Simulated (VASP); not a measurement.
Crystal: GaNi.

```xyz
2
Lattice="2.8860 0.0000 0.0000 0.0000 2.8860 0.0000 0.0000 0.0000 2.8860" Properties=species:S:1:pos:R:3 pbc="T T T"
Ga    0.0000    0.0000    0.0000
Ni    1.4430    1.4430    1.4430
```

```yaml
Program: VASP 6.6.1
Task: relaxation of cell and atoms
Functional: PBE
Potentials_or_basis: VASP PAW PBE potentials, release 64 (Ga_d, Ni)
Cutoff: 600 eV
k_mesh: 14 × 14 × 14
Occupations: gaussian, width 0.1 eV
Spin: no spin polarisation
```

At the start: pressure 5.7 GPa; volume 12.02 Å³/atom.

**Question.** How do energy, volume and symmetry change on relaxing?

**Answer.** Over 3 steps the energy falls by 7.2 meV/atom and the volume is 12.44 Å³/atom (+3.5 %); space group Pm-3m (No. 221, to 0.05 Å).

The path:
| step | energy change (eV) | largest force (eV/Å) | pressure (GPa) | volume (Å³) |
| --- | --- | --- | --- | --- |
| 1 | 0.0000 | 0.0000 | 5.73 | 24.04 |
| 2 | -0.0060 | 0.0000 | -3.84 | 25.57 |
| 3 | -0.0145 | 0.0000 | -0.05 | 24.88 |

Final structure:
```yaml
crystal:
  lattice:
    - [2.91932, 0.00000, 0.00000]
    - [0.00000, 2.91932, 0.00000]
    - [0.00000, 0.00000, 2.91932]
  atoms:
    - { symbol: Ga, position: [0.00000, 0.00000, 0.00000] }
    - { symbol: Ni, position: [0.50000, 0.50000, 0.50000] }
```

Run time: the PBE cell relaxation behind this (2 atoms in its input) took 36 s (wall time) on one MPI rank of Intel Xeon Platinum 8559C (Emerald Rapids). Launch command: `mpirun -np 1 vasp_std > vasp.out`. The host was shared with other jobs, which can slow a run.
